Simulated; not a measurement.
# LiCrO2: the cost of one run

Computed with an electronic-structure code (DFT PBE+U, PAW, plane waves, scalar-relativistic; U − J = 3.7 eV on Cr d, unless a step's input says otherwise).

**1. The starting structure**

It takes space group R-3m (No. 166, trigonal). The conventional cell has a = 2.901 Å, b = 2.901 Å, c = 14.431 Å, α = 90.00°, β = 90.00°, γ = 120.00°. O (site symmetry 3m) has 3 Cr at 1.99 Å and 3 Li at 2.13 Å as nearest neighbours. Li (site symmetry -3m) is surrounded by 6 O at 2.13 Å. Cr (site symmetry -3m) is surrounded by 6 O at 1.99 Å.

Coordinates:

```cif
data_structure
_symmetry_space_group_name_H-M 'P 1'
_symmetry_Int_Tables_number 1
_cell_length_a 9.7654
_cell_length_b 2.9010
_cell_length_c 5.0936
_cell_angle_alpha 90.000
_cell_angle_beta 29.073
_cell_angle_gamma 90.000
_cell_volume 70.12
loop_
_atom_site_label
_atom_site_type_symbol
_atom_site_fract_x
_atom_site_fract_y
_atom_site_fract_z
_atom_site_occupancy
O1 O 0.75840 0.00000 0.75840 1
O2 O 0.25840 0.50000 0.75840 1
O3 O 0.74160 0.50000 0.24160 1
O4 O 0.24160 0.00000 0.24160 1
Li1 Li 0.00000 0.00000 0.00000 1
Li2 Li 0.50000 0.50000 0.00000 1
Cr1 Cr 0.00000 0.50000 0.50000 1
Cr2 Cr 0.50000 0.00000 0.50000 1
```

Atoms are counted from 1 in the order of input.yaml (Cr8 and so on).

First come: parallel moments, plain SCF; opposed moments +-, plain SCF; no spin polarisation; spin on, no moments given (the program may seed its own), plain SCF. What is tried next depends on their ends.

“Plain SCF” means no search for lower states. 

Moments by site are taken inside atomic spheres; the rest lies between them.

**2. Parallel moments, plain SCF**

input.yaml reads:

```yaml
crystal:
  lattice:
    - [0.0, -1.67489321, -9.62074]
    - [-2.90100013, 0.0, 0.0]
    - [0.0, 1.67489321, -4.81037]
  atoms:
    - { symbol: O, position: [0.7584, 0.0, 0.7584] }
    - { symbol: O, position: [0.2584, 0.5, 0.7584] }
    - { symbol: O, position: [0.7416, 0.5, 0.2416] }
    - { symbol: O, position: [0.2416, 0.0, 0.2416] }
    - { symbol: Li, position: [0.0, 0.0, 0.0] }
    - { symbol: Li, position: [0.5, 0.5, 0.0] }
    - { symbol: Cr, position: [0.0, 0.5, 0.5], spin: 3.0 }
    - { symbol: Cr, position: [0.5, 0.0, 0.5], spin: 3.0 }
magnetization:
  spin_polarized: true
hamiltonian:
  xc: pbe
  pseudopotentials: { kind: paw }
  hubbard: { sites: [{ species: Cr, l: d, u_eff: 3.7 }] }
basis:
  ecutwfc: 420
kpoints:
  mp_grid: { grid: [3, 5, 6] }
scf:
  occupations: { method: gaussian, width: 0.02 }
  lower_state_search: "off"
output:
  forces: true
  stress: true
```

Q: Estimate wall time and peak memory on 2 threads of an x86-64 CPU, shared host.

About 14 s, with a peak of 0.63 GiB.
